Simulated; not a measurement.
MnI2: the effect of functional

Crystal: MnI2.

```xyz
3
Lattice="4.1600 0.0000 0.0000 -2.0800 3.6027 0.0000 0.0000 0.0000 6.8200" Properties=species:S:1:pos:R:3 pbc="T T T"
I     2.0800    1.2009    5.1150
I     0.0000    2.4018    1.7050
Mn    0.0000    0.0000    0.0000
```

Alike in all runs:

| Item | Value |
| --- | --- |
| Program | unnamed code |
| Task | band structure |
| Potentials or basis | all-electron LAPW, scalar-relativistic |
| Cutoff | 190 eV (chosen from the basis error) |
| Basis error allowed | 0.002 eV/atom |
| k mesh | 7 × 7 × 4 |
| Occupations | fermi-dirac, width 0.05 eV |
| Spin | collinear spin, ferromagnetic start |
| Starting moments | [0.0, 0.0, 4.0] μB |

Task: One run gave: gap on the mesh 2.14 eV; pressure -0.6 GPa; largest force 0.36 eV/Å. Which functional did it use?
A. PBEsol
B. LDA
C. r2SCAN
D. PBE

Result: C.

| functional | gap on the mesh (eV) | pressure (GPa) | largest force (eV/Å) |
| --- | --- | --- | --- |
| PBE | 1.18 | -0.5 | 0.38 |
| LDA | 0.89 | -4.0 | 0.66 |
| PBEsol | 1.12 | -2.5 | 0.53 |
| r2SCAN | 2.14 | -0.6 | 0.36 |

Caveats: spin-orbit coupling is left out, which moves the levels of the heavy elements; the cell's inner coordinates are idealised or old, which leaves forces on the atoms; this functional lacks dispersion, which binds the layers, so the pressure and a relaxed spacing across them are unreliable (some runs).

Wall times with 3 atoms in the input: LDA band structure, 20 s; PBE band structure, 21 s; PBEsol band structure, 22 s; r2SCAN band structure, 29 s. They ran on 4 threads of Arm Neoverse V1. Launch command: `dft run input.yaml --threads 4 --pin off --max-ram 12288MiB --backend cpu --events-out ev --progress --plain --runs-dir out`. This isn't a like-for-like benchmark. The hosts were shared with other jobs. The program was a development build.
